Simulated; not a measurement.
Na: stiffness from a series of strains

```xyz
2
Lattice="3.7670 0.0000 0.0000 -1.8835 3.2623 0.0000 0.0000 0.0000 6.1540" Properties=species:S:1:pos:R:3 pbc="T T T"
Na    0.0000    2.1749    1.5385
Na    1.8835    1.0874    4.6155
```

Atoms are numbered in the order listed.

The structure is an experimental refinement, used without relaxation.

Method: DFT, PBE, all-electron LAPW, scalar-relativistic.

Sampling and basis: a Γ-centred 13×13×7 k mesh, Fermi–Dirac smearing of 0.05 eV, basis error target 0.25 meV/atom, no spin polarisation.

The strain is applied along the Cartesian axes of the cell as listed (the other components stay zero). Fractional coordinates are held (clamped ions).

σ is the change of stress from the unstrained cell, whose pressure is -0.14 GPa (positive in compression); in σ tension is positive, so slopes are stress–strain coefficients at that pressure. In a metal the k mesh adds noise.

Only quantities that a quadratic follows smoothly over the whole series are listed; rougher ones are left out.

| εzz | σzz (GPa) | σxx (GPa) |
| --- | --- | --- |
| -0.0300 | -0.40 | -0.16 |
| -0.0200 | -0.26 | -0.10 |
| -0.0100 | -0.13 | -0.05 |
| 0.0000 | 0.00 | 0.00 |
| 0.0100 | 0.13 | 0.04 |
| 0.0300 | 0.41 | 0.10 |

Question: Fit the series and read off the stiffness at zero strain.

Answer: Least-squares fits y = p0 + p1 x + p2 x² to the rows give σzz (GPa): p1 = 13.4, p2 = 6; σxx (GPa): p1 = 4.34, p2 = -32. So C33 = 13 GPa and C13 = 4 GPa, for these axes.

Question: One run, at εzz = 0.0200, is withheld. Predict its row.

Answer: The fits give 0.27, 0.07; the run gave 0.27, 0.07.

Cost: 7 timed runs behind this (inputs of 2 atoms) took 5 to 9 s of wall time each (median 5.2 s), on one thread of Intel Xeon Platinum 8488C (Sapphire Rapids), where recorded. Some hosts were shared, and the program was a development build.
